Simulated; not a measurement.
**C: a test of stability by relaxation and further scans**

The task, for C: break the symmetry and see whether a relaxation comes back and disturb the structure and relax it again.

Method: DFT PBE, scalar-relativistic, plane waves, PAW.

3 further runs of the same task are left out: 3 set aside as unsound or not needed.

**Experimental background.**

From “Characterization of the Materials Synthesized by High Pressure-High Temperature Treatment of a Polymer Derived t-BC2N Ceramic”, 2011, pmc:5448883, for a powder of C: lattice constant a 3.567 Å.

The results are compared with them further down.

### 1 The structure to begin with

Symmetry: Fd-3m, No. 227, cubic system. The conventional cell has a = 3.571 Å, b = 3.571 Å, c = 3.571 Å, α = 90.00°, β = 90.00°, γ = 90.00°. C (site symmetry -43m) is surrounded by 4 C at 1.55 Å.

Coordinates:

```cif
data_structure
_symmetry_space_group_name_H-M 'Fd-3m:1'
_symmetry_Int_Tables_number 227
_cell_length_a 3.5715
_cell_length_b 3.5715
_cell_length_c 3.5715
_cell_angle_alpha 90.000
_cell_angle_beta 90.000
_cell_angle_gamma 90.000
_cell_volume 45.56
loop_
_atom_site_label
_atom_site_type_symbol
_atom_site_symmetry_multiplicity
_atom_site_Wyckoff_symbol
_atom_site_fract_x
_atom_site_fract_y
_atom_site_fract_z
_atom_site_occupancy
C1 C 8 a 0.50000 0.00000 0.50000 1
```

It is built from the cell relaxed beforehand with the same method (5.69 Å³/atom).

### 2 Zero of the scan

The input, input.yaml:

```yaml
crystal:
  lattice:
    - [-3.5714750645, -3.5714750645, 0.0]
    - [0.0, -3.5714750645, 3.5714750645]
    - [-3.5714750645, 0.0, 3.5714750645]
  atoms:
    - { symbol: C, position: [0.75, 0.25, 0.25] }
    - { symbol: C, position: [0.25, 0.25, 0.25] }
    - { symbol: C, position: [0.75, 0.75, 0.25] }
    - { symbol: C, position: [0.25, 0.75, 0.25] }
    - { symbol: C, position: [0.75, 0.25, 0.75] }
    - { symbol: C, position: [0.25, 0.25, 0.75] }
    - { symbol: C, position: [0.75, 0.75, 0.75] }
    - { symbol: C, position: [0.25, 0.75, 0.75] }
    - { symbol: C, position: [0.375, 0.375, 0.375] }
    - { symbol: C, position: [0.875, 0.375, 0.375] }
    - { symbol: C, position: [0.375, 0.875, 0.375] }
    - { symbol: C, position: [0.875, 0.875, 0.375] }
    - { symbol: C, position: [0.375, 0.375, 0.875] }
    - { symbol: C, position: [0.875, 0.375, 0.875] }
    - { symbol: C, position: [0.375, 0.875, 0.875] }
    - { symbol: C, position: [0.875, 0.875, 0.875] }
basis:
  ecutwfc: 420
kpoints:
  mp_grid: { grid: [6, 6, 6] }
hamiltonian:
  xc: pbe
scf:
  occupations: { method: gaussian, width: 0.05 }
output:
  forces: true
  stress: true
  eigenvalues: true
  write_density: true
  write_potential: true
  elf: true
  volumetric_format: npy
```

On the command line:

```console
> dft run input.yaml --threads 2 --pin off --max-ram 5120MiB --backend cpu --events-out ev --progress --plain --runs-dir out
```

Log, shortened:

```text
Warning: RAYON_NUM_THREADS=2 ignored (pool sized by the plan → 2); use --threads N
[...]
Pseudopotentials: kind: paw
Pseudopotential: C, paw, valence charge 4, recommended cutoff 420 eV (normal), C.paw
Functional definition: PBE
[...]
Crystal: 16 atoms, lattice volume = 91.111 Å³
Basis set: ecut = 420 eV, 1807 PW (Γ), exchange–correlation on 72×72×72 points (8 copies of the dense FFT grid, shifted against one another)
Bands: 48, of which v1, the nominal top of the filled ones, is band 32 counted from 1 (31 counted from 0)
Symmetry: 384 space group operations
Space group: Fd-3m (ITA 227), of the structure as read, at distance tolerance 4.5e-5 Å
k-points: 16 of 216
[...]
SCF iter   1: F=—  HF=-4012.924557 eV  |F-HF|=—  |Δ(HF+E_count)|=         —  Δρ=1.80e-3  dr2=8.94e-4  ethr=1.77e-3  ⟨swp⟩=6.1  Hψ=3363  notcnv=0  defer=28
[...]
SCF iter   6: F=-4012.925994 eV  HF=-4012.925994 eV  |F-HF|=8.96e-11  |Δ(HF+E_count)|=   3.16e-9  Δρ=3.98e-7  dr2=8.65e-11  ethr=1.30e-12  ⟨swp⟩=11.9  Hψ=4549  notcnv=0
[...]
SCF converged after 6 iterations
Free energy (F): -4012.925994 eV
[...]
E sigma→0 (E₀):  -4012.925994 eV
Fermi energy:    15.320213 eV
[...]
--- Forces (eV/Å), atoms counted from 1 ---
  atom   1  C      0.00000000     0.00000000    -0.00000000
  atom   2  C      0.00000000     0.00000000    -0.00000000
  atom   3  C      0.00000000     0.00000000     0.00000000
  atom   4  C      0.00000000     0.00000000     0.00000000
  atom   5  C      0.00000000     0.00000000    -0.00000000
  atom   6  C      0.00000000     0.00000000    -0.00000000
  atom   7  C      0.00000000     0.00000000     0.00000000
  atom   8  C      0.00000000     0.00000000    -0.00000000
[...]
--- Stress (GPa, compression-positive) ---
        0.043143       0.000000      -0.000000
       -0.000000       0.043143       0.000000
        0.000000      -0.000000       0.043143
  P = ⅓ Tr σ = 0.0431 GPa (0.431 kbar)
--- Band table (eV; the first three rows and the last of 16) ---
[...]
```

Run time: 2.8 s. Hardware: 2 threads of Arm Neoverse V2, shared host; peak memory 0.37 GiB.

Density in a lattice plane of the grid's cell (edges 5.05 and 5.05 Å, at 0.250 of the third edge), which holds C.

Ten even steps from ' ' (0.15 e/Å³) to '@' (1.79 e/Å³):
```
==--::::::::--==++****++==--::::::::--==++****++
++++==========++++******++++==========++++******
******##########******++******##########******++
==++**%%@@@@@@@@%%**++====++**%%@@@@@@@@%%**++==
::::==**%%@@@@@@%%**==::::::==**%%@@@@@@%%**==::
......--++%%@@@@%%**--........--++%%@@@@%%**--..
      ..::++##@@%%**--..      ..::++##@@%%**--..
        ..::==**##**--..        ..::==**##**--..
..        ..--++****==::..        ..--++****==::
::..      ..::==++**++--::..      ..::==++**++--
==--::::::::--==++****++==--::::::::--==++****++
++++==========++++******++++==========++++******
******##########******++******##########******++
==++**%%@@@@@@@@%%**++====++**%%@@@@@@@@%%**++==
::::==**%%@@@@@@%%**==::::::==**%%@@@@@@%%**==::
......--++%%@@@@%%**--........--++%%@@@@%%**--..
      ..::++##@@%%**--..      ..::++##@@%%**--..
        ..::==**##**--..        ..::==**##**--..
..        ..--++****==::..        ..--++****==::
::..      ..::==++**++--::..      ..::==++**++--
```
Columns run along the first of these edges and rows up along the second, over one cell in 24 and 20 even steps from the bottom left corner. Atoms in the plane (fractional): C at (0.75, 0.25), C at (0.25, 0.25), C at (0.75, 0.75), C at (0.25, 0.75).

ELF in the same plane.

Ten even steps from '0' (0.05) to '9' (0.88):
```
765445676666765445676666
898766898656898766898656
899865799976899865799976
789852269986789852269986
567851015886567851015886
224554224664224554224664
101246777753101246777753
100025899974100025899974
200013689986200013689986
531113568886531113568886
765445676666765445676666
898766898656898766898656
899865799976899865799976
789852269986789852269986
567851015886567851015886
224554224664224554224664
101246777753101246777753
100025899974100025899974
200013689986200013689986
531113568886531113568886
```
Columns run along the first of these edges and rows up along the second, over one cell in 24 and 20 even steps from the bottom left corner. Atoms in the plane (fractional): C at (0.75, 0.25), C at (0.25, 0.25), C at (0.75, 0.75), C at (0.25, 0.75).

Both are smooth fields of the valence electrons: close to the nuclei they are not physical.

The highest ELF values outside the cores: 0.94 on the C–C line, 0.7 Å from C.

The cell is repeated 8 times, 16 atoms in all. The reference gives a free energy of -4012.9260 eV, pressure 0.04 GPa, largest force 0.000 eV/Å and gap on the mesh 4.15 eV.

### 3 Breaking the symmetry

All atoms moved at random, sigma 0.25 Å a component. Displacements in the unstrained cell, with the mean shift removed:

| atom | ux (Å) | uy (Å) | uz (Å) |
| --- | --- | --- | --- |
| C1 | -0.011 | -0.009 | -0.228 |
| C2 | -0.383 | -0.217 | 0.056 |
| C3 | -0.157 | 0.256 | -0.028 |
| C4 | -0.119 | 0.467 | 0.041 |
| C5 | -0.001 | -0.214 | 0.102 |
| C6 | -0.461 | 0.168 | 0.089 |
| C7 | -0.179 | -0.076 | -0.175 |
| C8 | -0.173 | -0.226 | -0.017 |
| C9 | 0.101 | 0.016 | 0.081 |
| C10 | 0.257 | -0.517 | -0.035 |
| C11 | 0.689 | 0.371 | 0.039 |
| C12 | 0.101 | -0.269 | -0.003 |
| C13 | 0.072 | 0.380 | -0.066 |
| C14 | -0.121 | 0.052 | 0.435 |
| C15 | 0.316 | -0.321 | 0.013 |
| C16 | 0.069 | 0.139 | -0.304 |

### 4 The disturbed cell, one point

The input, input.yaml:

```yaml
crystal:
  lattice:
    - [-3.5714750645, -3.5714750645, 0.0]
    - [0.0, -3.5714750645, 3.5714750645]
    - [-3.5714750645, 0.0, 3.5714750645]
  atoms:
    - { symbol: C, position: [0.7846521135, 0.2178343051, 0.2184462676] }
    - { symbol: C, position: [0.3262130285, 0.2345602318, 0.2810450973] }
    - { symbol: C, position: [0.7399891209, 0.6882657968, 0.3040143418] }
    - { symbol: C, position: [0.1957047811, 0.6736508247, 0.3376895315] }
    - { symbol: C, position: [0.7658291967, 0.2940543175, 0.7343830356] }
    - { symbol: C, position: [0.2785561101, 0.1744949545, 0.8504717429] }
    - { symbol: C, position: [0.8102100281, 0.7110141925, 0.7400249016] }
    - { symbol: C, position: [0.3082357014, 0.7550038614, 0.7403080783] }
    - { symbol: C, position: [0.3472982397, 0.398217474, 0.3744460608] }
    - { symbol: C, position: [0.9163272868, 0.4785273746, 0.2617189035] }
    - { symbol: C, position: [0.2212204756, 0.9249552083, 0.3358897258] }
    - { symbol: C, position: [0.8988071048, 0.9263745159, 0.322776738] }
    - { symbol: C, position: [0.3208511345, 0.3226901516, 0.908849949] }
    - { symbol: C, position: [0.8237880467, 0.4117827589, 0.9599925701] }
    - { symbol: C, position: [0.3739117682, 0.9658279861, 0.7876783724] }
    - { symbol: C, position: [0.8884058635, 0.8227460463, 0.8422646836] }
basis:
  ecutwfc: 420
kpoints:
  mp_grid: { grid: [6, 6, 6] }
hamiltonian:
  xc: pbe
scf:
  occupations: { method: gaussian, width: 0.05 }
output:
  forces: true
  stress: true
  eigenvalues: true
```

On the command line:

```console
> dft run input.yaml --threads 2 --pin off --max-ram 5120MiB --backend cpu --events-out ev --progress --plain --runs-dir out
```

Log, shortened:

```text
Warning: RAYON_NUM_THREADS=2 ignored (pool sized by the plan → 2); use --threads N
[...]
[... 3 set-up lines as earlier in the session ...]
[...]
Crystal: 16 atoms, lattice volume = 91.111 Å³
Basis set: ecut = 420 eV, 1807 PW (Γ), exchange–correlation on 72×72×72 points (8 copies of the dense FFT grid, shifted against one another)
Bands: 48, of which v1, the nominal top of the filled ones, is band 32 counted from 1 (31 counted from 0)
Symmetry: 1 space group operations
Space group: P1 (ITA 1), of the structure as read, at distance tolerance 4.5e-5 Å
k-points: 112 of 216 (time reversal used)
[...]
SCF iter   1: F=—  HF=-3954.442275 eV  |F-HF|=—  |Δ(HF+E_count)|=         —  Δρ=2.35e-2  dr2=4.64e-1  ethr=1.77e-3  ⟨swp⟩=6.0  Hψ=24133  notcnv=0  defer=239
[...]
SCF iter   7: F=-3954.379698 eV  HF=-3954.379698 eV  |F-HF|=1.47e-9  |Δ(HF+E_count)|=   8.64e-8  Δρ=4.45e-6  dr2=2.14e-8  ethr=1.56e-10  ⟨swp⟩=10.6  Hψ=26830  notcnv=0
[...]
SCF converged after 7 iterations
Free energy (F): -3954.379698 eV
[...]
E sigma→0 (E₀):  -3954.378154 eV
Entropy (-TS):   -0.003089 eV (-0.193 meV/atom)
Fermi energy:    13.839464 eV
[...]
--- Forces (eV/Å), atoms counted from 1 ---
  atom   1  C     -2.71974933     4.56211022    11.94316895
  atom   2  C     11.81892502    11.24395484   -11.80315702
  atom   3  C     20.07127352    -6.91642660    33.07509871
  atom   4  C      5.24557586    -8.48328533     7.82475065
  atom   5  C     -0.57791635     3.73402723    -0.96556121
  atom   6  C     12.37720226     5.95087314     6.97270445
  atom   7  C      7.53934229     4.50928115    -1.19674806
  atom   8  C      3.73828074     3.60666704     0.36480217
[...]
--- Stress (GPa, compression-positive) ---
      120.661042     -18.930002      21.030544
      -18.929999     132.968019     -70.733653
       21.030544     -70.733641     232.538026
  P = ⅓ Tr σ = 162.0557 GPa (1620.557 kbar)
--- Band table (eV; the first three rows and the last of 112) ---
[...]
```

Wall time 25 s (2 threads of Arm Neoverse V2, shared host); peak memory 0.59 GiB.

### 5 Relaxing from there

Edit input.yaml of step 4 so:

```diff
@@ -34 +34,5 @@
   eigenvalues: true
+relax:
+  adjacent_minimum: "off"
+  f_tol: 0.01
+  max_steps: 80
```

On the command line:

```console
> dft run input.yaml --threads 2 --pin off --max-ram 5120MiB --backend cpu --events-out ev --progress --plain --runs-dir out
```

Log, shortened:

```text
Warning: output.stress: scf.convergence.dr2_threshold = 1e-7 eV (the SCF's general default) is looser than the 1.6e-9 eV advised for a printed stress (1e-10 eV for each atom of the cell: 16). What an SCF threshold leaves in a stress goes as its square root, and in the free energy as the [...]
Warning: RAYON_NUM_THREADS=2 ignored (pool sized by the plan → 2); use --threads N
[...]
[... 3 set-up lines as earlier in the session ...]
[...]
Crystal: 16 atoms, lattice volume = 91.111 Å³
Basis set: ecut = 420 eV, 1807 PW (Γ), exchange–correlation on 72×72×72 points (8 copies of the dense FFT grid, shifted against one another)
Bands: 48, of which v1, the nominal top of the filled ones, is band 32 counted from 1 (31 counted from 0)
[... 2 set-up lines as earlier in the session ...]
k-points: 112 of 216 (time reversal used)
[...]
    - { symbol: C, position: [0.7499976110243426, 0.7500038270747451, 0.24999643129550214] }
    - { symbol: C, position: [0.24999981168590302, 0.7499996998405408, 0.25000219044992555] }
    - { symbol: C, position: [0.7499994724380448, 0.24999978410335083, 0.7499968462060129] }
    - { symbol: C, position: [0.2500015480855615, 0.2499974069581572, 0.7500028437371369] }
    - { symbol: C, position: [0.7500037558349167, 0.7499988927409333, 0.749998769086144] }
    - { symbol: C, position: [0.250001166310182, 0.7499998653913936, 0.7500030525252556] }
    - { symbol: C, position: [0.3749995172292929, 0.37499921548235693, 0.37500046505878104] }
    - { symbol: C, position: [0.8750037521983135, 0.3749976223683291, 0.37500307762484786] }
    - { symbol: C, position: [0.3750004631758812, 0.8749990781933428, 0.37499771280912175] }
    - { symbol: C, position: [0.8749988024699592, 0.8750024024481272, 0.37500116405437567] }
    - { symbol: C, position: [0.3750028166019692, 0.37499941779581686, 0.8749989835060998] }
    - { symbol: C, position: [0.8749986225719777, 0.37500192403071175, 0.875003194586104] }
    - { symbol: C, position: [0.3749983025242575, 0.8749998813641228, 0.8749958736331876] }
    - { symbol: C, position: [0.8749977680525376, 0.8750023320905167, 0.875001681086951] }
```

It took 4.1 min on 2 threads of Arm Neoverse V2, shared host; peak memory 0.63 GiB.

The steps of the relaxation:

```
step  E - E(step 1) (eV/cell)  largest force component (eV/Å)
   1                   0.0000                         33.0753
   2                 -22.9970                         13.8089
   3                 -39.4660                         13.0783
   4                 -49.5612                         10.6555
   5                 -55.5709                          7.1392
   6                 -58.4836                          1.0607
   7                 -58.5462                          0.0282
   8                 -58.5462                          0.0286
   9                 -58.5463                          0.0018
```

Step 1 is the start.

### 6 The reference cell

The cell is repeated 2 times, 4 atoms in all. The reference gives a free energy of -1003.2315 eV, pressure 0.04 GPa, largest force 0.000 eV/Å and gap on the mesh 4.16 eV. It was computed beforehand with the settings of the runs below.

### 7 Breaking the symmetry

All atoms moved at random, sigma 0.05 Å a component. Displacements in the unstrained cell, with the mean shift removed:

```csv
atom,ux (Å),uy (Å),uz (Å)
C1,-0.041,0.035,-0.006
C2,0.018,0.037,0.005
C3,-0.012,0.022,-0.069
C4,0.035,-0.095,0.069
```

### 8 The disturbed cell, one point

The input, input.yaml:

```yaml
crystal:
  lattice:
    - [0.0, -1.7857375323, -1.7857375323]
    - [-1.7857375323, 0.0, -1.7857375323]
    - [1.7857375323, 1.7857375323, -3.5714750645]
  atoms:
    - { symbol: C, position: [0.73014804, 0.7729923525, 0.7499958182] }
    - { symbol: C, position: [0.2361017139, 0.2469978921, 0.2569421194] }
    - { symbol: C, position: [0.3737577186, 0.392791471, 0.8860899575] }
    - { symbol: C, position: [0.9099925275, 0.8372182844, 0.3569721049] }
basis:
  ecutwfc: 420
kpoints:
  mp_grid: { grid: [12, 12, 10] }
hamiltonian:
  xc: pbe
scf:
  occupations: { method: gaussian, width: 0.05 }
output:
  forces: true
  stress: true
  eigenvalues: true
  write_density: true
  write_potential: true
  elf: true
  volumetric_format: npy
```

On the command line:

```console
> dft run input.yaml --threads 2 --pin off --max-ram 5120MiB --backend cpu --events-out ev --progress --plain --runs-dir out
```

Log, shortened:

```text
Warning: RAYON_NUM_THREADS=2 ignored (pool sized by the plan → 2); use --threads N
[...]
[... 3 set-up lines as earlier in the session ...]
[...]
Crystal: 4 atoms, lattice volume = 22.778 Å³
Basis set: ecut = 420 eV, 457 PW (Γ), exchange–correlation on 36×36×60 points (8 copies of the dense FFT grid, shifted against one another)
Bands: 12, of which v1, the nominal top of the filled ones, is band 8 counted from 1 (7 counted from 0)
[... 1 set-up line as earlier in the session ...]
Space group: P1 (ITA 1), of the structure as read, at distance tolerance 2.8e-5 Å
k-points: 724 of 1440 (time reversal used)
[...]
SCF iter   1: F=—  HF=-1002.627557 eV  |F-HF|=—  |Δ(HF+E_count)|=         —  Δρ=3.48e-3  dr2=2.70e-3  ethr=1.77e-3  ⟨swp⟩=5.8  Hψ=51490  notcnv=0
[...]
SCF iter   6: F=-1002.627196 eV  HF=-1002.627196 eV  |F-HF|=2.46e-9  |Δ(HF+E_count)|=   6.32e-7  Δρ=1.26e-5  dr2=2.19e-8  ethr=6.25e-10  ⟨swp⟩=9.5  Hψ=61616  notcnv=0
[...]
SCF converged after 6 iterations
Free energy (F): -1002.627196 eV
[...]
E sigma→0 (E₀):  -1002.627196 eV
Fermi energy:    15.781124 eV
[...]
--- Forces (eV/Å), atoms counted from 1 ---
  atom   1  C      1.06240162    -1.21149617    -1.18601042
  atom   2  C      1.28360123    -4.18738315     1.83140888
  atom   3  C     -1.11854568    -0.28784307     2.92195759
  atom   4  C     -1.22746471     5.68674052    -3.56736342
[...]
--- Stress (GPa, compression-positive) ---
        5.228028      -2.622171       4.097961
       -2.622175       3.809631      -2.790304
        4.097961      -2.790299       4.682117
  P = ⅓ Tr σ = 4.5733 GPa (45.733 kbar)
--- Band table (eV; the first three rows and the last of 724) ---
  k-point 0: bands = ["-8.2575", "-2.5012", "0.0846", "9.2509", "11.0791", "12.5077", "13.4069", "14.4210", "17.6558", "18.5447", "19.6412", "20.5282"]
[...]
```

Wall time 13 s (2 threads of Arm Neoverse V2, shared host); peak memory 0.5 GiB.

Density in a lattice plane of the grid's cell (edges 2.53 and 4.37 Å, at 0.247 of the third edge), which holds C.

Values in e/Å³, 12 rows by 6 columns:
```
0.25 0.68 1.49 1.59 0.80 0.29
0.26 0.54 1.31 1.71 1.01 0.39
0.21 0.32 0.72 1.08 0.76 0.34
0.14 0.16 0.30 0.47 0.40 0.22
0.12 0.13 0.15 0.22 0.22 0.15
0.25 0.26 0.22 0.20 0.20 0.21
0.68 0.84 0.64 0.40 0.33 0.42
1.25 1.67 1.45 0.81 0.52 0.65
1.21 1.82 1.74 1.07 0.54 0.58
0.67 1.50 1.75 0.97 0.40 0.33
0.32 0.92 1.49 0.93 0.33 0.17
0.23 0.72 1.49 1.23 0.46 0.17
```
Columns run along the first of these edges and rows up along the second, over one cell in 6 and 12 even steps from the bottom left corner. Atoms in the plane (fractional): C at (0.24, 0.26).

ELF in the same plane.

Values, 12 rows by 6 columns:
```
0.18 0.48 0.42 0.40 0.52 0.23
0.18 0.45 0.64 0.64 0.64 0.35
0.12 0.25 0.61 0.78 0.64 0.28
0.06 0.07 0.26 0.51 0.42 0.14
0.04 0.04 0.06 0.16 0.16 0.06
0.18 0.22 0.12 0.11 0.13 0.11
0.55 0.56 0.53 0.37 0.26 0.39
0.72 0.32 0.53 0.68 0.45 0.61
0.73 0.14 0.20 0.69 0.52 0.56
0.55 0.57 0.55 0.61 0.36 0.27
0.24 0.75 0.91 0.75 0.25 0.06
0.14 0.56 0.77 0.72 0.40 0.07
```
Columns run along the first of these edges and rows up along the second, over one cell in 6 and 12 even steps from the bottom left corner. Atoms in the plane (fractional): C at (0.24, 0.26).

Both are smooth fields of the valence electrons: close to the nuclei they are not physical.

Outside the cores ELF peaks at 0.95 on the C–C line, 0.7 Å from C.

### 9 Changed: mixing.algorithm msr1, mixing.beta 0.3

Edit input.yaml of step 8 so:

```diff
@@ -18,9 +18,6 @@
   occupations: { method: gaussian, width: 0.05 }
+  mixing: { algorithm: msr1, beta: 0.3 }
 output:
   forces: true
+  eigenvalues: true
   stress: true
-  eigenvalues: true
-  write_density: true
-  write_potential: true
-  elf: true
-  volumetric_format: npy
```

On the command line:

```console
> dft run input.yaml --threads 2 --pin off --max-ram 5120MiB --backend cpu --events-out ev --progress --plain --runs-dir out
```

Log, shortened:

```text
Warning: RAYON_NUM_THREADS=2 ignored (pool sized by the plan → 2); use --threads N
[...]
[... 3 set-up lines as earlier in the session ...]
[...]
Crystal: 4 atoms, lattice volume = 22.778 Å³
Basis set: ecut = 420 eV, 457 PW (Γ), exchange–correlation on 36×36×60 points (8 copies of the dense FFT grid, shifted against one another)
Bands: 12, of which v1, the nominal top of the filled ones, is band 8 counted from 1 (7 counted from 0)
[... 2 set-up lines as earlier in the session ...]
k-points: 724 of 1440 (time reversal used)
[...]
SCF iter   1: F=—  HF=-1002.627557 eV  |F-HF|=—  |Δ(HF+E_count)|=         —  Δρ=3.48e-3  dr2=2.70e-3  ethr=1.77e-3  ⟨swp⟩=5.8  Hψ=51490  notcnv=0
[...]
SCF iter   6: F=-1002.627196 eV  HF=-1002.627196 eV  |F-HF|=2.81e-9  |Δ(HF+E_count)|=   5.78e-7  Δρ=1.04e-5  dr2=1.54e-8  ethr=6.25e-10  ⟨swp⟩=5.5  Hψ=41281  notcnv=0
[...]
SCF converged after 6 iterations
Free energy (F): -1002.627196 eV
[...]
E sigma→0 (E₀):  -1002.627196 eV
Fermi energy:    15.781143 eV
[...]
--- Forces (eV/Å), atoms counted from 1 ---
  atom   1  C      1.06240759    -1.21148011    -1.18604169
  atom   2  C      1.28360009    -4.18742120     1.83145127
  atom   3  C     -1.11849716    -0.28780980     2.92193831
  atom   4  C     -1.22750245     5.68672453    -3.56735397
[...]
--- Stress (GPa, compression-positive) ---
        5.228491      -2.622235       4.098215
       -2.622239       3.810076      -2.790330
        4.098216      -2.790325       4.682590
  P = ⅓ Tr σ = 4.5737 GPa (45.737 kbar)
--- Band table (eV; the first three rows and the last of 724) ---
  k-point 0: bands = ["-8.2575", "-2.5012", "0.0846", "9.2510", "11.0792", "12.5077", "13.4069", "14.4210", "17.6558", "18.5448", "19.6413", "20.5282"]
[...]
```

Run time: 8.2 s. Hardware: 2 threads of Arm Neoverse V2, shared host; peak memory 0.5 GiB.

| run | ending | energy change | pressure (GPa) | gap (eV) | force (eV/Å) | cycles | time |
| --- | --- | --- | --- | --- | --- | --- | --- |
| step 8 | converged | 0 | 4.6 | 2.72 | 6.82 | 6 | 13 s |
| variant | converged | 0.0 meV/atom | 4.6 | 2.72 | 6.82 | 6 | 8.2 s |

Energy and cycle count are those of the reference, so the change (mixing) left the result and the number of cycles as they were.

(Part 1 of 2 ends here.)
